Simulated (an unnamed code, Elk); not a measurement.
**TaRu by two all-electron programs**

```
Ta Ru
1.0
     3.18700    0.00000    0.00000
     0.00000    3.18700    0.00000
     0.00000    0.00000    3.18700
Ta Ru
1 1
Direct
  0.50000 0.50000 0.50000
  0.00000 0.00000 0.00000
```

Atoms are numbered in the order listed.

The cell comes from COD entry 1537690, which wasn't checked; take it as a given geometry.

Spin polarisation is left out, and whether a magnetic state lies lower isn't shown here.

Spin–orbit coupling is left out, though it moves levels of the heavy atoms by tenths of an eV or more.

Levels of theory: DFT, PBE, all-electron LAPW, scalar-relativistic (unnamed code); DFT, PBE, all-electron APW+lo, Dirac cores, scalar-relativistic bands (Elk 11.2.3 with local patches).

For LAPW: a Γ-centred 13×13×13 k mesh, Fermi–Dirac smearing of 0.03 eV, basis error target 0.25 meV/atom, no spin polarisation. Elk uses a Γ-centred 9×9×9 k mesh, Fermi–Dirac smearing of 0.0544 eV, R·Kmax = 8 on the mean sphere radius, lmax = 10.

Levels are in eV from the Fermi level of each run, named by the unnamed code's filling and matched by band index.

Q: Give the gap or its absence and band levels at some symmetry points as each program finds them.

A: Gap: none: with an odd electron count and no spin polarisation the bands can't all be full, a metal in this set-up (in compounds, spin order or a distortion in a larger cell can open a gap).
| quantity | unnamed code | Elk | difference |
| --- | --- | --- | --- |
| third level below zero at M (0.500, 0.500, 0.000) | -4.033 | -4.039 | -0.006 |
| highest filled level at M (0.500, 0.500, 0.000) | -0.385 | -0.381 | +0.004 |
| lowest empty level at M (0.500, 0.500, 0.000) | 0.061 | 0.053 | -0.008 |
| third empty level at M (0.500, 0.500, 0.000) | 0.468 | 0.456 | -0.012 |
| third level below zero at Γ (0.000, 0.000, 0.000) | -2.367 | -2.379 | -0.012 |
| lowest empty level at Γ (0.000, 0.000, 0.000) | 0.963 | 0.958 | -0.005 |
| third empty level at Γ (0.000, 0.000, 0.000) | 3.965 | 4.010 | +0.045 |
| third level below zero at R (0.500, 0.500, 0.500) | -2.942 | -2.958 | -0.016 |
| highest filled level at R (0.500, 0.500, 0.500) | -0.307 | -0.313 | -0.006 |
| lowest empty level at R (0.500, 0.500, 0.500) | 4.180 | 4.240 | +0.060 |
| third empty level at R (0.500, 0.500, 0.500) | 6.905 | 6.879 | -0.026 |

Q: How closely do the listed levels (all under 8 eV) agree, and where least?

A: On average within 18 meV; the largest difference is 60 meV, for the lowest empty level at R (0.500, 0.500, 0.500). Mesh, smearing or basis can differ between the runs, so the differences give a measure of numerical error and don't rank the programs.

Wall time with 2 atoms in the input: unnamed code, 45 s on one thread (processor not recorded). Time covers all that its run computed. Some hosts were shared with other jobs. The unnamed code was a development build.
